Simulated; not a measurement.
Relaxed (001) slab cut from AlGaAs2 (space group R3m (No. 160)); the slab's formula is AlGaAs2, its outer planes As (top) and Ga (bottom):

```xyz
8
Lattice="4.0085 0.0000 0.0000 -2.0043 3.4715 0.0000 0.0000 0.0000 25.6353" Properties=species:S:1:pos:R:3 pbc="T T T"
Ga    0.0000    2.3143    7.5390
As    2.0043    1.1572    8.2527
Al    2.0043    1.1572   10.7895
As    0.0000    0.0000   11.5520
Ga    0.0000    0.0000   14.0788
As    0.0000    2.3143   14.8496
Al    0.0000    2.3143   17.3902
As    2.0043    1.1572   18.1074
```

Computed with DFT PBEsol, scalar-relativistic, plane waves, PAW. Plane waves to 420 eV, a k mesh through Γ of 9×9×1 on the computed 8-atom cell and Gaussian smearing (0.05 eV); no spin polarisation. A dipole correction removes the field between periodic images along c.

The potential is the smooth part; its values at the atoms depend on the PAW datasets.

(1) How does the plane-averaged electrostatic potential energy of an electron run along c, counted from the Fermi level?

## Answers

(1) z (Å), V (eV) and a bar:
```
     2.56       3.60 #########################
     2.85       3.60 #########################
     3.13       3.60 #########################
     3.42       3.60 #########################
     3.70       3.59 #########################
     3.99       3.59 #########################
     4.27       3.59 #########################
     4.56       3.58 #########################
     4.84       3.56 #########################
     5.13       3.53 #########################
     5.41       3.46 #########################
     5.70       3.33 ########################
     5.98       3.06 ########################
     6.27       2.51 #######################
     6.55       1.39 ####################
     6.84      -0.92 ###############
     7.12      -3.43 ##########
     7.41      -6.02 ####
     7.69      -7.76
     7.98      -6.74 ##
     8.26      -4.47 #######
     8.55      -2.98 ###########
     8.83      -1.99 #############
     9.11       0.32 ##################
     9.40       1.86 #####################
     9.68       1.69 #####################
     9.97       0.13 #################
    10.25      -2.04 #############
    10.54      -3.59 #########
    10.82      -5.59 #####
    11.11      -6.26 ###
    11.39      -4.77 #######
    11.68      -2.86 ###########
    11.96      -2.10 ############
    12.25      -0.64 ################
    12.53       1.76 #####################
    12.82       2.59 #######################
    13.10       1.95 #####################
    13.39      -0.22 #################
    13.67      -2.56 ###########
    13.96      -4.80 #######
    14.24      -6.61 ###
    14.53      -5.74 ####
    14.81      -3.31 ##########
    15.10      -1.74 #############
    15.38      -1.01 ###############
    15.67       1.10 ####################
    15.95       2.95 ########################
    16.24       3.04 ########################
    16.52       1.74 #####################
    16.81      -0.50 ################
    17.09      -2.28 ############
    17.38      -4.38 #######
    17.66      -5.14 ######
    17.94      -3.80 #########
    18.23      -1.87 #############
    18.51      -0.90 ###############
    18.80       0.67 ###################
    19.08       3.29 ########################
    19.37       4.70 ###########################
    19.65       5.33 #############################
    19.94       5.61 #############################
    20.22       5.74 ##############################
    20.51       5.80 ##############################
    20.79       5.83 ##############################
    21.08       5.84 ##############################
    21.36       5.85 ##############################
    21.65       5.85 ##############################
    21.93       5.85 ##############################
    22.22       5.85 ##############################
    22.50       5.85 ##############################
    22.79       5.85 ##############################
    23.07       5.85 ##############################
```

The vacuum level lies 5.85 eV (top face) and 3.60 eV (bottom face) above the Fermi level.

Cost: 1 run of about 2.5 core-minutes, on Arm Neoverse V2 (shared hosts).